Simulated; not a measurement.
The system is GdIn3.

```xyz
4
Lattice="4.6393 0.0000 0.0000 0.0000 4.6393 0.0000 0.0000 0.0000 4.6393" Properties=species:S:1:pos:R:3 pbc="T T T"
Gd    0.0000    0.0000    0.0000
In    2.3197    2.3197    0.0000
In    0.0000    2.3197    2.3197
In    2.3197    0.0000    2.3197
```

The cell comes from a database or a generator and needn't be the stable form of this composition.

| Item | Value |
| --- | --- |
| Program | unnamed code |
| Task | relaxation of cell and atoms |
| Functional | RPBE |
| Potentials or basis | built-in PAW |
| Cutoff | 420 eV (not typed: the program's choice for these potentials) |
| k mesh | 5 × 5 × 5 |
| Occupations | fermi-dirac, width 0.05 eV |
| Spin | collinear spin, ferromagnetic start |
| Starting moments | [7.0, 0.0, 0.0, 0.0] μB |

At the start: volume 24.96 Å³/atom.

**Question.** Where does the relaxation end?

**Answer.** It ends after 5 steps and the volume is 26.54 Å³/atom (+6.3 %); space group Pm-3m (No. 221, to 0.05 Å); moment 6.91 μB per cell.

The path:
```
step  energy change (eV)  largest force (eV/Å)  volume (Å³)
   1              0.0000                0.0000        99.85
   2             -0.0515                0.0000       107.92
   3             -0.0557                0.0000       106.40
   4             -0.0559                0.0000       106.16
   5             -0.0577                0.0000       106.16
```

Final structure:
```cif
data_structure
_symmetry_space_group_name_H-M 'P 1'
_symmetry_Int_Tables_number 1
_cell_length_a 4.7349
_cell_length_b 4.7349
_cell_length_c 4.7349
_cell_angle_alpha 90.000
_cell_angle_beta 90.000
_cell_angle_gamma 90.000
_cell_volume 106.16
loop_
_atom_site_label
_atom_site_type_symbol
_atom_site_fract_x
_atom_site_fract_y
_atom_site_fract_z
_atom_site_occupancy
Gd1 Gd 0.00000 0.00000 0.00000 1
In1 In 0.50000 0.50000 0.00000 1
In2 In 0.00000 0.50000 0.50000 1
In3 In 0.50000 0.00000 0.50000 1
```

Caveat: the plane-wave basis is chosen anew once the cell has moved, so the energies of steps on either side of that aren't comparable; without U or exact exchange the f levels are misplaced, which can shift volumes; the PAW data sets come from PBE, with cores solved anew for the run's functional, which leaves a small shift of forces and pressure.

The RPBE cell relaxation behind this (4 atoms in its input) needed 17 s of wall time on 2 threads of Arm Neoverse V2, with a peak memory of 0.43 GiB. Command: `dft run input.yaml --threads 2 --pin off --max-ram 5632MiB --backend cpu --events-out ev --progress --plain --runs-dir out`. The host was shared, and the program was a development build.
